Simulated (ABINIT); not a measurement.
# Al2O3 (R-3) in ABINIT: settings compared

One crystal, Al2O3, is run at these levels: LDA, PBEsol; tasks: band structure.

Everything below comes from runs of ABINIT 10.8.3 (patched build). Logs are shortened: lines on timing, memory, paths and dates and some standing lists are left out, and cuts for length are marked. The log counts tension as positive stress, the text compression.

## 1. The crystal as given

The structure is trigonal, space group R-3 (No. 148). The conventional cell has a = 4.798 Å, b = 4.798 Å, c = 13.388 Å, α = 90.00°, β = 90.00°, γ = 120.00°. Around Al (site symmetry 3) lie 6 O at 1.83 to 2.00 Å. Around Al (site symmetry -3) lie 6 O at 1.92 Å. Al (site symmetry -3) is surrounded by 6 O at 1.91 Å. O (site symmetry 1) has 4 Al at 1.83 to 2.00 Å as nearest neighbours.

Measurements of this composition are mostly on another form, of space group No. 167.

## 2. Band structure, LDA

File run.abi:

```
ndtset 2

pp_dirpath "./"
pseudos "Al.LDA_PW-JTH.xml, O.LDA_PW-JTH.xml"

acell 3*1.0
rprim
     4.5330750540     2.6171721028     8.4332972170
    -4.5330750540     2.6171721028     8.4332972170
     0.0000000000    -5.2343442054     8.4332972170
ntypat 2
znucl 13 8
natom 10
typat 1 1 1 1 2 2 2 2 2 2
xred
     0.6931981500     0.6931981500     0.6931981500
     0.3068018500     0.3068018500     0.3068018500
     0.5000000000     0.5000000000     0.5000000000
     0.0000000000     0.0000000000     0.0000000000
     0.1079725200     0.3960377100     0.7203614700
     0.2796385300     0.8920274800     0.6039622900
     0.6039622900     0.2796385300     0.8920274800
     0.3960377100     0.7203614700     0.1079725200
     0.7203614700     0.1079725200     0.3960377100
     0.8920274800     0.6039622900     0.2796385300

ecut 23.0
pawecutdg 45.0

ixc 7

occopt 3
tsmear 0.05 eV

nstep 100

iomode 3
prtwf 0
prteig 0
prtebands 0
enunit 1
prtden1 1

kptopt1 1
ngkpt1 7 7 7
nshiftk1 1
shiftk1 0.0 0.0 0.0
nband1 30
tolvrs1 1.0e-9

iscf2 -2
getden2 1
nband2 36
nbdbuf2 4
tolwfr2 1.0e-11
kptopt2 -2
ndivsm2 5
prteig2 1
kptbounds2
     0.0000000000     0.0000000000     0.0000000000
     0.5000000000     0.0000000000     0.0000000000
     0.5000000000     0.2308730922    -0.2308730922
```

Potentials or basis: JTH PAW LDA v2.0.

Started as:

```
> abinit run.abi > log 2>&1
```

run.abo:

```text
.Version 10.8.3 of ABINIT
 DATASET    1 : space group R-3 (#148); Bravais hR (rhombohedral)
================================================================================
 Values of the parameters that define the memory need for DATASET  1.
     intxc =       0    ionmov =       0      iscf =      17    lmnmax =       8
     lnmax =       4     mgfft =      45  mpssoang =       2    mqgrid =    3001
     natom =      10  nloc_mem =       2    nspden =       1   nspinor =       1
    nsppol =       1      nsym =       6    n1xccc =       1    ntypat =       2
    occopt =       3   xclevel =       1
       mpw =        3176          nfft =       91125          nkpt =          60
 PAW method is used; the additional fine FFT grid is defined by:
   mgfftf=        60    nfftf =    216000
================================================================================
================================================================================

 DATASET    2 : space group R-3 (#148); Bravais hR (rhombohedral)
================================================================================
 Values of the parameters that define the memory need for DATASET  2.
     intxc =       0    ionmov =       0      iscf =      -2    lmnmax =       8
     lnmax =       4     mgfft =      45  mpssoang =       2    mqgrid =    3001
     natom =      10  nloc_mem =       2    nspden =       1   nspinor =       1
    nsppol =       1      nsym =       6    n1xccc =       1    ntypat =       2
    occopt =       3   xclevel =       1
       mpw =        3180          nfft =       91125          nkpt =          13
 PAW method is used; the additional fine FFT grid is defined by:
   mgfftf=        60    nfftf =    216000
================================================================================
================================================================================

--------------------------------------------------------------------------------
------------- Echo of variables that govern the present computation ------------
--------------------------------------------------------------------------------
 -outvars: echo values of preprocessed input variables --------
            acell      1.0000000000E+00  1.0000000000E+00  1.0000000000E+00 Bohr
              amu      2.69815390E+01  1.59994000E+01
             ecut      2.30000000E+01 Hartree
           enunit           1
           getden1          0
           getden2          1
             iscf1         17
             iscf2         -2
                       outvar_i_n : Printing only first  50 k-points.
              ixc           7
           jdtset        1    2
                       outvar_i_n : Printing only first  50 k-points.
           kptopt1          1
           kptopt2         -2
         kptrlatt        7    0    0      0    7    0      0    0    7
          kptrlen1     6.34630508E+01
          kptrlen2     3.00000000E+01
            natom          10
            nband1         30
            nband2         36
           nbdbuf1          0
           nbdbuf2          4
           ndtset           2
           ndivsm1          0
           ndivsm2          5
            ngfft          45      45      45
          ngfftdg          60      60      60
             nkpt1         60
             nkpt2         13
            nstep         100
             nsym           6
           ntypat           2
                       prtocc : prtvol=0, do not print more k-points.
           occopt           3
        pawecutdg      4.50000000E+01 Hartree
        prtebands           0
           prteig1          0
           prteig2          1
            prtwf           0
            rprim      4.5330750540E+00  2.6171721028E+00  8.4332972170E+00
                      -4.5330750540E+00  2.6171721028E+00  8.4332972170E+00
                       0.0000000000E+00 -5.2343442054E+00  8.4332972170E+00
           shiftk1     0.00000000E+00  0.00000000E+00  0.00000000E+00
           shiftk2     5.00000000E-01  5.00000000E-01  5.00000000E-01
          spgroup         148
           tolvrs1     1.00000000E-09
           tolvrs2     0.00000000E+00
           tolwfr1     0.00000000E+00
[... 532 lines left out ...]
 ------------------------------------------------
 Atom  Sphere_radius  Integrated_density
    1        1.90363          0.93295678
    2        1.90363          0.93295678
    3        1.90363          0.84428285
    4        1.90363          0.88170770
    5        1.41465          4.64828708
    6        1.41465          4.64828708
    7        1.41465          4.64828708
    8        1.41465          4.64828708
    9        1.41465          4.64828708
   10        1.41465          4.64828708

================================================================================

 ----iterations are completed or convergence reached----

 Mean square residual over all n,k,spin=   42.421E-13; max=  99.356E-13
 reduced coordinates (array xred) for   10 atoms
       0.693198150000      0.693198150000      0.693198150000
       0.306801850000      0.306801850000      0.306801850000
       0.500000000000      0.500000000000      0.500000000000
       0.000000000000      0.000000000000      0.000000000000
       0.107972520000      0.396037710000      0.720361470000
       0.279638530000      0.892027480000      0.603962290000
       0.603962290000      0.279638530000      0.892027480000
       0.396037710000      0.720361470000      0.107972520000
       0.720361470000      0.107972520000      0.396037710000
       0.892027480000      0.603962290000      0.279638530000

 cartesian coordinates (angstrom) at end:
    1     -0.00000000000000     0.00000000007336     9.28062423820746
    2     -0.00000000000000     0.00000000003247     4.10750185273416
    3      0.00000000000000     0.00000000005292     6.69406304547081
    4      0.00000000000000     0.00000000000000     0.00000000000000
    5     -0.69101078130435    -1.29729823766312     5.46401423392685
    6     -1.46899862076930    -0.05021622788066     7.92411185701477
    7      0.77798783946496    -1.24708200970036     7.92411185701477
    8     -0.77798783946496     1.24708200980620     5.46401423392685
    9      1.46899862076930     0.05021622798650     5.46401423392685
   10      0.69101078130435     1.29729823776895     7.92411185701477
 length scales=  1.000000000000  1.000000000000  1.000000000000 bohr
              =  0.529177210544  0.529177210544  0.529177210544 angstroms
 Eigenvalues (   eV  ) for nkpt=  13  k points:
 kpt#   1, nband= 36, wtk=  1.00000, kpt=  0.0000  0.0000  0.0000 (reduced coord)
 -12.82193  -10.33909   -9.97936   -9.97936   -9.96511   -9.96511   -0.50031    0.62436
   1.04954    1.04954    1.33563    1.67418    1.67418    3.07691    3.35548    4.80484
   4.80484    5.20686    5.20686    5.42742    5.42742    6.15341    6.18284    6.18284
  12.16475   15.01980   16.80857   17.68897   17.68897   17.70069   18.32391   18.74800
  18.74800   19.12375   19.94971   20.38488
 kpt#   2, nband= 36, wtk=  1.00000, kpt=  0.0714  0.0000  0.0000 (reduced coord)
 -12.79580  -10.34226  -10.07503  -10.04998   -9.91105   -9.89779   -0.48459    0.59047
   0.94199    1.02824    1.51404    1.63657    1.77900    3.15053    3.45201    4.71248
   4.77614    5.18818    5.21455    5.36495    5.39756    6.09709    6.16333    6.18227
  12.28660   15.10333   16.66768   17.55991   17.65343   17.80827   18.17714   18.75289
  18.97781   19.07838   19.86781   20.38639
 kpt#   3, nband= 36, wtk=  1.00000, kpt=  0.1429  0.0000  0.0000 (reduced coord)
 -12.71817  -10.38054  -10.18224  -10.12984   -9.88016   -9.84234   -0.43759    0.49069
   0.84940    1.00194    1.53774    1.86859    2.02780    3.34844    3.69445    4.48633
   4.65768    5.08010    5.20925    5.25555    5.31308    5.92029    6.14684    6.18865
  12.61948   15.33087   16.40165   17.25591   17.52540   17.77974   18.21610   18.66820
[... 47 lines left out ...]
  14.96129   15.26954   15.62536   16.08206   16.39028   16.89640   17.60675   18.31040
  18.57497   19.55630   19.86973   19.94861
 kpt#  12, nband= 36, wtk=  1.00000, kpt=  0.5000  0.1847 -0.1847 (reduced coord)
 -11.48315  -11.30167  -11.04432  -10.15150   -9.87349   -9.76641    0.33799    0.74444
   0.99461    1.41976    1.57595    2.06696    2.85773    3.14541    3.94421    4.26135
   4.48796    4.50689    4.83261    5.27278    5.32286    5.43673    5.78727    5.92558
  15.01884   15.38363   15.67909   16.24310   16.26185   16.79442   17.43042   18.35788
  18.53518   19.50201   20.02191   20.13194
 kpt#  13, nband= 36, wtk=  1.00000, kpt=  0.5000  0.2309 -0.2309 (reduced coord)
 -11.53049  -11.31029  -10.92729  -10.27446   -9.83087   -9.75397    0.36167    0.62710
   1.22431    1.32024    1.76041    2.15562    2.85797    3.20460    3.81018    4.13723
   4.37821    4.62894    4.75750    5.15070    5.34274    5.41292    5.68542    5.90354
  15.19856   15.49026   15.84875   16.25682   16.39341   16.80868   17.33363   18.35471
  18.51710   19.38352   20.05095   20.10365

== END DATASET(S) ==============================================================
================================================================================

 -outvars: echo values of variables after computation  --------
            acell      1.0000000000E+00  1.0000000000E+00  1.0000000000E+00 Bohr
           etotal1    -1.0608102339E+02
            fcart1    -6.9697696672E-20 -3.2334242077E-20  1.9655266362E-04
                      -6.0406564026E-20 -1.1033844822E-20 -1.9655266362E-04
                      -6.5052130349E-20 -2.1684043450E-20 -6.5052130349E-20
                      -6.5052130349E-20 -2.1684043450E-20 -6.5052130349E-20
                       8.3758474629E-04  9.6200985992E-04 -1.2715133923E-03
                       1.2519173505E-03 -2.4436473814E-04  1.2715133923E-03
                      -4.1433260425E-04  1.2063745981E-03  1.2715133923E-03
                       4.1433260425E-04 -1.2063745981E-03 -1.2715133923E-03
                      -1.2519173505E-03  2.4436473814E-04 -1.2715133923E-03
                      -8.3758474629E-04 -9.6200985992E-04  1.2715133923E-03
            rprim      4.5330750540E+00  2.6171721028E+00  8.4332972170E+00
                      -4.5330750540E+00  2.6171721028E+00  8.4332972170E+00
                       0.0000000000E+00 -5.2343442054E+00  8.4332972170E+00
           strten1     1.5786970075E-04  1.5786970070E-04  1.4255814876E-04
                      -1.0598289592E-14  0.0000000000E+00  0.0000000000E+00
           xangst     -9.4378428812E-17  7.3364534691E-11  9.2806242382E+00
                      -1.7194187170E-16  3.2470409912E-11  4.1075018527E+00
                       1.0184173905E-16  5.2917490431E-11  6.6940630455E+00
                       0.0000000000E+00  0.0000000000E+00  0.0000000000E+00
                      -6.9101078130E-01 -1.2972982377E+00  5.4640142339E+00
                      -1.4689986208E+00 -5.0216227881E-02  7.9241118570E+00
                       7.7798783946E-01 -1.2470820097E+00  7.9241118570E+00
                      -7.7798783946E-01  1.2470820098E+00  5.4640142339E+00
                       1.4689986208E+00  5.0216227986E-02  5.4640142339E+00
                       6.9101078130E-01  1.2972982378E+00  7.9241118570E+00
             xred      6.9319815000E-01  6.9319815000E-01  6.9319815000E-01
                       3.0680185000E-01  3.0680185000E-01  3.0680185000E-01
                       5.0000000000E-01  5.0000000000E-01  5.0000000000E-01
                       0.0000000000E+00  0.0000000000E+00  0.0000000000E+00
                       1.0797252000E-01  3.9603771000E-01  7.2036147000E-01
                       2.7963853000E-01  8.9202748000E-01  6.0396229000E-01
                       6.0396229000E-01  2.7963853000E-01  8.9202748000E-01
                       3.9603771000E-01  7.2036147000E-01  1.0797252000E-01
                       7.2036147000E-01  1.0797252000E-01  3.9603771000E-01
                       8.9202748000E-01  6.0396229000E-01  2.7963853000E-01
 Calculation completed.
```

It took 2.9 min on 1 thread of AMD EPYC 9R45 (Zen 5), shared host; peak memory 0.23 GiB.

What came out:

* Free energy: -2886.6117 eV
* Pressure: -4.5 GPa
* Largest force: 0.093 eV/Å
* Band gap on the k mesh: 5.97 eV, indirect (least direct gap 5.98 eV)
* Band gap along the path: 5.98 eV, indirect (least direct gap 5.98 eV)
* Valence electrons inside the program's atomic spheres: Al 0.93, 0.84, 0.88; O 4.65

Forces on the atoms (eV/Å):
```
Al   0.000  0.000  0.010
Al   0.000  0.000 -0.010
Al   0.000  0.000  0.000
Al   0.000  0.000  0.000
O    0.043  0.049 -0.065
O    0.064 -0.013  0.065
O   -0.021  0.062  0.065
O    0.021 -0.062 -0.065
O   -0.064  0.013 -0.065
O   -0.043 -0.049  0.065
```

Levels at the corners of the path, in eV from the valence-band top:
| point | band 22 | band 23 | band 24 | band 25 | band 26 | band 27 |
| --- | --- | --- | --- | --- | --- | --- |
| Γ | -0.04 | -0.01 | -0.01 | 5.98 | 8.83 | 10.62 |
| L | -0.88 | -0.21 | -0.21 | 8.97 | 9.11 | 9.30 |
| B1 | -0.78 | -0.50 | -0.29 | 9.01 | 9.30 | 9.66 |

Expect the measured gap to be larger: semilocal functionals such as LDA lack the derivative discontinuity.

## 3. Band structure, PBEsol

run.abi, as its differences from that of step 2:

```diff
@@ -3,3 +3,3 @@
 pp_dirpath "./"
-pseudos "Al.LDA_PW-JTH.xml, O.LDA_PW-JTH.xml"
+pseudos "Al.GGA_PBE-JTH.xml, O.GGA_PBE-JTH.xml"
 
@@ -28,4 +28,5 @@
 pawecutdg 45.0
+pawxcdev 0
 
-ixc 7
+ixc -116133
```

Potentials or basis: JTH PAW PBE v2.0.

Started as:

```
> abinit run.abi > log 2>&1
```

run.abo:

```text
.Version 10.8.3 of ABINIT
 DATASET    1 : space group R-3 (#148); Bravais hR (rhombohedral)
================================================================================
 Values of the parameters that define the memory need for DATASET  1.
     intxc =       0    ionmov =       0      iscf =      17    lmnmax =       8
     lnmax =       4     mgfft =      45  mpssoang =       2    mqgrid =    3001
     natom =      10  nloc_mem =       2    nspden =       1   nspinor =       1
    nsppol =       1      nsym =       6    n1xccc =       1    ntypat =       2
    occopt =       3   xclevel =       2
       mpw =        3176          nfft =       91125          nkpt =          60
 PAW method is used; the additional fine FFT grid is defined by:
   mgfftf=        60    nfftf =    216000
================================================================================
================================================================================

 DATASET    2 : space group R-3 (#148); Bravais hR (rhombohedral)
================================================================================
 Values of the parameters that define the memory need for DATASET  2.
     intxc =       0    ionmov =       0      iscf =      -2    lmnmax =       8
     lnmax =       4     mgfft =      45  mpssoang =       2    mqgrid =    3001
     natom =      10  nloc_mem =       2    nspden =       1   nspinor =       1
    nsppol =       1      nsym =       6    n1xccc =       1    ntypat =       2
    occopt =       3   xclevel =       2
       mpw =        3180          nfft =       91125          nkpt =          13
 PAW method is used; the additional fine FFT grid is defined by:
[... 713 lines left out ...]
                       8.6736173799E-20 -5.4210108624E-20 -4.3368086899E-20
                       1.8880505723E-03 -6.8747474926E-04  3.2724120050E-03
                       3.4865468883E-04 -1.9788371339E-03 -3.2724120050E-03
                       1.5393958835E-03  1.2913623846E-03 -3.2724120050E-03
                      -1.5393958835E-03 -1.2913623846E-03  3.2724120050E-03
                      -3.4865468883E-04  1.9788371339E-03  3.2724120050E-03
                      -1.8880505723E-03  6.8747474926E-04 -3.2724120050E-03
            rprim      4.5330750540E+00  2.6171721028E+00  8.4332972170E+00
                      -4.5330750540E+00  2.6171721028E+00  8.4332972170E+00
                       0.0000000000E+00 -5.2343442054E+00  8.4332972170E+00
           strten1    -1.3654239847E-04 -1.3654239853E-04 -1.2285935808E-04
                      -1.2548745698E-14  0.0000000000E+00  0.0000000000E+00
           xangst     -9.4378428812E-17  7.3364534691E-11  9.2806242382E+00
                      -1.7194187170E-16  3.2470409912E-11  4.1075018527E+00
                       1.0184173905E-16  5.2917490431E-11  6.6940630455E+00
                       0.0000000000E+00  0.0000000000E+00  0.0000000000E+00
                      -6.9101078130E-01 -1.2972982377E+00  5.4640142339E+00
                      -1.4689986208E+00 -5.0216227881E-02  7.9241118570E+00
                       7.7798783946E-01 -1.2470820097E+00  7.9241118570E+00
                      -7.7798783946E-01  1.2470820098E+00  5.4640142339E+00
                       1.4689986208E+00  5.0216227986E-02  5.4640142339E+00
                       6.9101078130E-01  1.2972982378E+00  7.9241118570E+00
             xred      6.9319815000E-01  6.9319815000E-01  6.9319815000E-01
                       3.0680185000E-01  3.0680185000E-01  3.0680185000E-01
                       5.0000000000E-01  5.0000000000E-01  5.0000000000E-01
                       0.0000000000E+00  0.0000000000E+00  0.0000000000E+00
                       1.0797252000E-01  3.9603771000E-01  7.2036147000E-01
                       2.7963853000E-01  8.9202748000E-01  6.0396229000E-01
                       6.0396229000E-01  2.7963853000E-01  8.9202748000E-01
                       3.9603771000E-01  7.2036147000E-01  1.0797252000E-01
                       7.2036147000E-01  1.0797252000E-01  3.9603771000E-01
                       8.9202748000E-01  6.0396229000E-01  2.7963853000E-01
 Calculation completed.
```

Wall time 3 min (1 thread of AMD EPYC 9R45 (Zen 5), shared host); peak memory 0.28 GiB.

What came out:

```
Free energy                                           : -2874.2320 eV
Pressure                                              : 3.9 GPa
Largest force                                         : 0.197 eV/Å
Band gap on the k mesh                                : 5.95 eV, indirect (least direct gap 5.97 eV)
Band gap along the path                               : 5.96 eV, indirect (least direct gap 5.97 eV)
Valence electrons inside the program's atomic spheres : Al 0.92, 0.83, 0.87; O 4.66
```

Forces in eV/Å, atoms in the order of the input:
```
Al   0.000  0.000 -0.019
Al   0.000  0.000  0.019
Al   0.000  0.000  0.000
Al   0.000  0.000  0.000
O    0.097 -0.035  0.168
O    0.018 -0.102 -0.168
O    0.079  0.066 -0.168
O   -0.079 -0.066  0.168
O   -0.018  0.102  0.168
O   -0.097  0.035 -0.168
```

Stress tensor (GPa, compression positive):
```
4.02 0.00 0.00
0.00 4.02 0.00
0.00 0.00 3.61
```

Levels at the corners of the path, in eV from the valence-band top:
```
point  band 22  band 23  band 24  band 25  band 26  band 27
    Γ    -0.03    -0.01    -0.01     5.96     8.86    10.79
    L    -0.88    -0.21    -0.21     9.02     9.16     9.37
   B1    -0.77    -0.50    -0.29     9.07     9.37     9.73
```

Caveat: the PAW data sets were made with another functional, which shifts forces and pressure a little.
